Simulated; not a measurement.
**ZrS (P4/nmm): electronic heat capacity and spin susceptibility from the density of states**

Method: DFT PBE, scalar-relativistic, plane waves, PAW.

Settings: cutoff 420 eV, Γ-centred mesh 12×12×8 on the computed 4-atom cell, Gaussian smearing of 0.10 eV; no spin polarisation.

Relaxed cell: P4/nmm, a = 3.607 Å, b = 3.607 Å, c = 5.530 Å, α = 90.00°, β = 90.00°, γ = 90.00°, 4 atoms in the primitive cell. Whether it is the stable form of this composition wasn't checked.

The density of states at the Fermi level is 3.210 states/eV in the cell of 4 atoms (2 formula units; both spins, tetrahedra on a 18×18×12 mesh).

**Question.** What Sommerfeld coefficient and Pauli susceptibility does this give?

**Answer.** Per formula unit N(E_F) = 1.605 states/eV. γ = (π²/3) k_B² N(E_F) N_A = 2.357 mJ/(mol K²) per state/eV, so γ = 3.8 mJ/(mol K²), a mole of formula units. χ_P = μ_B² N(E_F) N_A = 3.23×10⁻⁵ emu/mol per state/eV gives 5.2×10⁻⁵ emu/mol. This is the bare band result: a measured γ of the same phase is as a rule larger by a factor 1 + λ from phonons and spin fluctuations, the spin part of χ is larger by the Stoner factor, and a measured χ also holds orbital and core terms. N(E_F) at one energy is sensitive to the mesh where the density of states has sharp peaks.

Time and hardware: the PBE single point behind this (4 atoms in its input) took 52 s (wall time) on one thread (processor not recorded). The program was a development build.
